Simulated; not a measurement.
# Coordination and ³⁷Cl quadrupole coupling in Cs₃Bi₂Cl₉

Cell: a Materials Project structure (computed, not necessarily an observed phase), atoms as given.

```cif
data_Cs3Bi2Cl9
_symmetry_space_group_name_H-M 'P321'
_symmetry_Int_Tables_number 150
_cell_length_a 7.6889
_cell_length_b 7.6889
_cell_length_c 9.4997
_cell_angle_alpha 90.000
_cell_angle_beta 90.000
_cell_angle_gamma 120.000
loop_
_atom_site_label
_atom_site_type_symbol
_atom_site_symmetry_multiplicity
_atom_site_Wyckoff_symbol
_atom_site_fract_x
_atom_site_fract_y
_atom_site_fract_z
Cs1 Cs 1 a 0.0000 0.0000 0.0000
Cs2 Cs 2 d 0.6667 0.3333 0.6595
Bi Bi 2 d 0.6667 0.3333 0.1866
Cl6 Cl 3 e 0.4824 0.0000 0.0000
Cl9 Cl 6 g 0.1623 0.8215 0.6651
```

One atom of each set is listed.

All values are calculated (DFT, PBE, plane waves and PAW, scalar-relativistic, 420 eV cutoff, Γ-centred 4×4×3 k-points, Fermi–Dirac smearing 0.02 eV), not measured.

Q(³⁷Cl) = -63.93 mb.

(1) Order the Cl environments from the weakest to the strongest quadrupole coupling.
A. Cl9: 1 Bi at 2.59 Å
B. Cl6: 2 Bi at 2.84 Å, angle 175°

Answers

(1) B (16.5 MHz, η = 0.04), A (18.7 MHz, η = 0.02).

At Cl6 V_zz points along the line of its two bonds (within 3°). At Cl9 V_zz points along its bond to Bi (within 2°). Like point charges on the first shell alone (each adding as 1/d³) would put Cl6 above Cl9: the covalent part of each bond and the atoms beyond the first shell count as well.

Without spin–orbit coupling the gradients at and beside Bi can be off by some per cent, at some sites by more.

The run behind this (14 atoms in its input) took 40 s (wall time) on one thread of Intel Xeon Platinum 8259CL (Skylake/Cascade Lake). Launch command: `dft run input.yaml --threads 1 --pin off --max-ram 2560MiB --backend cpu --events-out ev --progress --plain --runs-dir out`. The host was shared, so the time is rough. The program was a development build.
